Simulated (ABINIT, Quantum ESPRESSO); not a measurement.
**PBE, PBEsol against experiment: the electronic dielectric constant of 8 crystals**

Computed electronic dielectric constant beside measured values. The value is the mean of the clamped-ion tensor's diagonal. Brackets give the space group and the cell's volume in Å³ per atom. Spin polarisation and spin-orbit coupling are off unless named.

- PBE: Quantum ESPRESSO (GBRV 1.5 PBE) for LiF, KCl, NaCl, KI, SiC; Quantum ESPRESSO (PseudoDojo 0.4.1 SR PBE standard) for KBr, MgO; ABINIT (SG15 NC PBE v1.2) for ZnSe; cutoffs 612 to 1143 eV; k meshes of 64 to 512 points
- PBEsol: Quantum ESPRESSO (GBRV 1.5 PBEsol) for LiF, KCl, NaCl, SiC; Quantum ESPRESSO (PseudoDojo 0.4.1 SR PBEsol standard) for KBr, KI, MgO; ABINIT (PseudoDojo NC SR PBEsol v0.4.1 standard) for ZnSe; cutoffs 612 to 1143 eV; k meshes of 216 to 512 points

| crystal | measured | T (K) | PBE | PBEsol |
| --- | --- | --- | --- | --- |
| LiF (Fm-3m; 8.17) | 1.93 | - | 2.050 | 2.075 |
| KCl (Fm-3m; 31.15) | 2.19 | 80 | 2.322 | 2.358 |
| NaCl (Fm-3m; 21.81) | 2.34 | 80 | 2.533 | 2.579 |
| KBr (Fm-3m; 35.94) | 2.36 | - | 2.553 | 2.589 |
| KI (Fm-3m; 44.09) | 2.65 | - | 2.871 | 2.914 |
| MgO (Fm-3m; 9.22) | 2.964 | - | 3.179 | 3.218 |
| SiC (F-43m; 10.35) | 6.52 | 300 | 6.942 | 7.045 |
| ZnSe (F-43m; 22.76) | 5.9 | - | 7.426 | 7.585 |
| mean error (%) |  |  | +9.6 | +11.3 |
| mean absolute error (%) |  |  | 9.6 | 11.3 |

Measured values are compiled from printed reference works, often rounded. A dash under T means that the source gives none.

Mean absolute errors: PBE 9.6, PBEsol 11.3 %; mean signed errors: PBE +9.6, PBEsol +11.3 %. The worst miss is PBEsol on ZnSe (+28.6 %). PBE: where the gap is too small the electrons are too polarisable. The runs are for a static lattice, while the measurements hold temperature and zero-point motion. Crystals with small gaps need finer meshes and spin-orbit coupling for this value. Values hold for the database cell as given, which isn't always the measured one. Columns can differ in potentials, cutoffs, meshes and task within a row, which adds scatter of its own. The rows come from several programs.

Cost, for example: PBE phonon run in Quantum ESPRESSO, 2.1 min on 4 MPI ranks. The times give a sense of scale. The hosts were shared, so the times are rough. Quantum ESPRESSO was version 7.5.
